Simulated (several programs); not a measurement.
## What each method gives for Mg₂Ge (Fm-3m)

Measured values to be reproduced:
- volume: 21.74 Å³ an atom (from the lattice constants; cubic cell edge; a printed reference work on germanium chemistry and intermetallic germanide crystal data)

Mg₂Ge (Fm-3m) from a database of computed structures, relaxed with r2SCAN in the unnamed code, was computed with several methods. Space group Fm-3m (No. 225), cubic; conventional cell a = 6.366 Å, 21.50 Å³ an atom. Around Mg lie 4 Ge at 2.76 Å; around Ge lie 8 Mg at 2.76 Å. The values are computed, spin-unpolarised.

Space group Fm-3m (No. 225). a = 6.366 Å, b = 6.366 Å, c = 6.366 Å, α = 90.00°, β = 90.00°, γ = 90.00°
```
atom  site  symmetry       x       y       z
  Mg    8c      -43m  0.2500  0.2500  0.7500
  Ge    4a      m-3m  0.0000  0.0000  0.0000
```

Gaps and times are for a single point on this cell; volume and bulk modulus come from each method's own relaxation or energy curve at fixed shape. Times are rough, from shared hosts (AMD EPYC 7R13 Processor; Arm Neoverse N1; Intel Xeon 6975P-C), and each method has its own mesh and cell size. PM6 (MOPAC), PM7 (MOPAC), GFN1-xTB (tblite) treat a cluster of cells at its zone centre, which samples few k points: where these miss a band edge, the gap comes out too large for that reason alone. Gaps from k meshes are read at a limited set of points (mesh, symmetry points, PBE's band edges), so each method's own least gap may be somewhat smaller. xTB and the PM methods were fitted mostly to molecules, and can miss a solid's gap by electronvolts. Minimal bases can be far off for gaps. Times of the plane-wave ladder aren't listed, since it ran on unlike processors and cards. GLLB-SC's gap includes the derivative discontinuity. d marks a direct gap, i an indirect one (no mark: not told apart), a dash a value that wasn't computed or didn't pass its checks.

| method | kind | gap (eV) | own volume (Å³/atom) | bulk modulus (GPa) | atoms computed | processor time |
| --- | --- | --- | --- | --- | --- | --- |
| PBEsol | semilocal | – | 21.46 | – | 3 | – |
| light PBE (260 eV and a coarse mesh) | light plane-wave | 0.10 i | – | – | 3 | 1.4 s |
| LDA | semilocal | 0.13 i | 20.68 | – | 3 | – |
| PBE | semilocal | 0.14 i | 22.04 | 50 | 3 | – |
| PM6 (MOPAC) | semi-empirical | 7.51 | – | – | cluster | – |
| PM7 (MOPAC) | semi-empirical | 5.52 | – | – | cluster | – |
| PBE+SOC | semilocal | 0.08 i | – | – | 3 | – |
| r2SCAN | semilocal | 0.44 i | 21.50 | 56 | 3 | – |
| GFN1-xTB (tblite) | tight binding | 0 | – | – | cluster | – |
| GLLB-SC (GPAW) | model potential | 0.51 | – | – | 3 | – |
| PBE/DZVP (CP2K) | small basis | 0.40 i | – | – | 3 | – |
| PBE/single zeta (GPAW) | small basis | 0.38 i | – | – | 3 | – |
| PBE/SZV (CP2K) | small basis | overlap 1.12 | – | – | 3 | – |
| HSE06+SOC | hybrid | 0.45 i | – | – | 3 | – |
| PBE0 | hybrid | 1.11 i | – | – | 3 | – |
| HSE06 | hybrid | 0.51 i | 21.61 | – | 3 | – |

Against HSE06 (0.51 eV) and with closed or daggered gaps left aside, the nearest gap at the points sampled is that of GLLB-SC (GPAW) (0.00 eV) and the farthest that of PM6 (MOPAC) (+7.00 eV). HSE06 is only a yardstick of convenience, and nearness to it can be luck.

Volumes against r2SCAN's: PBEsol -0.2 %, LDA -3.8 %, PBE +2.5 %, HSE06 +0.5 %.

Runs without a result: GFN2-xTB (tblite) (single point).

Comparison with experiment:
- Volume, measured 21.74 Å³ an atom: PBEsol -1.3 %, LDA -4.9 %, PBE +1.4 %, r2SCAN -1.1 %, HSE06 -0.6 %.
The calculations are for a static lattice; samples hold vibrations, temperature and, in optical gaps, excitons. A measured value is shown where most reports agree with it, and only for the quantities listed.

Only the rows marked +SOC include spin-orbit coupling.
